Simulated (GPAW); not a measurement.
V:

```
V
1.0
    -1.51435    1.51435    1.51435
     1.51435   -1.51435    1.51435
     1.51435    1.51435   -1.51435
V
1
Direct
  0.00000 0.00000 0.00000
```

Base run:

```yaml
Program: GPAW 26.7.0
Functional: PBEsol
Potentials_or_basis: PAW data sets generated in the run's folder for this functional
Cutoff: 600 eV
Basis: pw
k_mesh: 12 × 12 × 12
Occupations: fermi-dirac, width 0.05 eV
Spin: collinear spin, ferromagnetic start
Starting_moments: "[2.0] μB"
Hubbard_terms: V d U = 6 eV
```

Its results: pressure 58.8 GPa; net moment 2.63 μB per cell.

**Question.** The run is repeated on the same cell with these changes: hubbard terms from V d U = 6 eV to none. What comes out?

**Answer.** Pressure -10.7 GPa; net moment 0.00 μB per cell.

Caveats: the pressure on the cell as given is tens of GPa (some runs); the U is typed as a test and isn't derived for this compound (some runs).

Not every run made on this cell is shown here.

Wall-clock times: PBEsol band structure, 20 s on one thread of Intel Xeon 6975P-C (Granite Rapids); PBEsol+U band structure, 51 s on one thread of Arm Neoverse V1. The times give a sense of scale, and aren't a controlled comparison. The hosts were shared with other jobs, which can slow a run.
